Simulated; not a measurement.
# Nb₂N: why energy differences converge before total energies

Level of theory: DFT PBE, scalar-relativistic, plane waves, PAW.

```
CELL_PARAMETERS angstrom
5.33467 0.00000 0.00000
-2.66733 4.61996 0.00000
0.00000 0.00000 5.01212
ATOMIC_POSITIONS crystal
Nb 0.00000 0.33417 0.75230
Nb 0.33417 0.00000 0.75230
Nb 0.66583 0.66583 0.75230
Nb 0.00000 0.66583 0.24770
Nb 0.66583 0.00000 0.24770
Nb 0.33417 0.33417 0.24770
N 0.66667 0.33333 0.50000
N 0.33333 0.66667 0.50000
N 0.00000 0.00000 0.00000
```

- Γ-centred k-mesh: 12×12×8
- occupation rule: Gaussian smearing, 0.1 eV
- spin treatment: unpolarised

A second cell has all atoms moved and the lattice slightly strained:

```yaml
crystal:
  lattice:
    - [5.37563, -0.07715, -0.00646]
    - [-2.75463, 4.57331, -0.00598]
    - [-0.00607, -0.00999, 5.04915]
  atoms:
    - { symbol: Nb, position: [0.02101, 0.35027, 0.76372] }
    - { symbol: Nb, position: [0.33727, 0.00396, 0.76058] }
    - { symbol: Nb, position: [0.65355, 0.66791, 0.76060] }
    - { symbol: Nb, position: [0.98810, 0.67240, 0.23824] }
    - { symbol: Nb, position: [0.66744, 0.99964, 0.23108] }
    - { symbol: Nb, position: [0.33003, 0.34262, 0.24859] }
    - { symbol: N, position: [0.66150, 0.32753, 0.50587] }
    - { symbol: N, position: [0.34167, 0.66123, 0.49443] }
    - { symbol: N, position: [0.98708, 0.98561, 0.00455] }
```

It ran on a 6×6×6 mesh, another than the first cell's, which shifts the difference by nearly the same amount at every cutoff. Both were run at several values of the cutoff; energies per atom at zero smearing, errors against the largest value (600 eV), which isn't proved converged itself.

| cutoff | error, first cell (meV) | error, second cell (meV) |
| --- | --- | --- |
| 200 eV | 2437.43 | 2477.30 |
| 250 eV | 582.71 | 575.99 |
| 300 eV | 120.68 | 118.64 |
| 350 eV | 21.87 | 21.89 |
| 420 eV | 1.93 | 1.95 |

**Question.** At the largest value the second cell lies 70.03 meV/atom above the first. What is the error of that difference at each value, and where does each quantity come within 1 meV/atom?

**Answer.** The error of the difference is the second cell's error less the first's:
```tsv
cutoff	difference (meV)	its error (meV)
200 eV	109.90	39.87
250 eV	63.32	-6.72
300 eV	67.99	-2.04
350 eV	70.05	0.01
420 eV	70.04	0.01
```

No value below the largest brings the first cell's total energy within 1 meV/atom, while the difference is there from 350 eV on. Most of the error cancels, by a factor of about 87 in the median. A missing short wave mostly misdescribes the region near each nucleus, which both cells share; what doesn't cancel comes largely from the change of volume and bonding.

Timing: 12 timed runs behind this (PBE single point; inputs of 9 atoms) took 23 to 86 s of wall time each (median 35 s), on 2 threads of Intel Xeon at 2.5 GHz (Skylake/Cascade Lake). Launch command: `dft run input.yaml --threads 2 --pin off --max-ram 5120MiB --backend cpu --events-out ev --progress --plain --runs-dir out`. The hosts were shared, and the program was a development build.
